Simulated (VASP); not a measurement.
The system is Mg3Sb2.

```xyz
5
Lattice="4.5820 0.0000 0.0000 -2.2910 3.9681 0.0000 0.0000 0.0000 7.2440" Properties=species:S:1:pos:R:3 pbc="T T T"
Sb    2.2910    1.3227    5.5417
Sb    0.0000    2.6454    1.7023
Mg    0.0000    0.0000    0.0000
Mg    2.2910    1.3227    2.6803
Mg    0.0000    2.6454    4.5637
```

- Program: VASP 6.6.1
- Task: relaxation of cell and atoms
- Functional: PBE
- Dispersion: TS
- Potentials or basis: VASP PAW PBE potentials, release 64 (Sb, Mg)
- Cutoff: 600 eV
- k mesh: 7 × 7 × 4
- Occupations: fermi-dirac, width 0.05 eV
- Spin: no spin polarisation

At the start: pressure -1.6 GPa; volume 26.34 Å³/atom.

Q: Where does the relaxation end?

A: Over 16 steps the energy falls by 11.6 meV/atom and the volume is 25.27 Å³/atom (-4.1 %); space group P-3m1 (No. 164, to 0.05 Å).

The path:
```
step  energy change (eV)  largest force (eV/Å)  pressure (GPa)  volume (Å³)
   1              0.0000                0.3826           -1.56       131.71
   2             -0.0389                0.3263            0.14       126.88
   3             -0.0390                0.3173            0.46       126.10
   4             -0.0503                0.1577            0.22       126.36
   5             -0.0531                0.0971            0.12       126.47
   6             -0.0548                0.1090           -0.08       126.69
   7             -0.0548                0.1054           -0.01       126.61
   8             -0.0570                0.0606           -0.06       126.62
   9             -0.0572                0.0478           -0.07       126.62
  10             -0.0572                0.0218           -0.10       126.62
  11             -0.0573                0.0403           -0.08       126.62
  12             -0.0575                0.0260            0.05       126.29
  13             -0.0575                0.0198            0.11       126.16
  14             -0.0579                0.0081            0.04       126.32
  15             -0.0579                0.0068            0.04       126.34
  16             -0.0579                0.0044            0.02       126.37
```

Final structure:
```
Sb Mg
1.0
     4.49793    0.00000    0.00000
    -2.24896    3.89532    0.00000
     0.00000    0.00000    7.21273
Sb Mg
2 3
Cartesian
  2.2490 1.2984 5.5847
  0.0000 2.5969 1.6281
  4.4979 0.0000 0.0000
  2.2490 1.2984 2.6930
  0.0000 2.5969 4.5197
```

The VASP run behind this (5 atoms in its input) needed 5 min on one MPI rank of AMD EPYC 9R45 (Zen 5). Launch command: `mpirun -np 1 vasp_std > vasp.out`. The host was shared with other jobs.
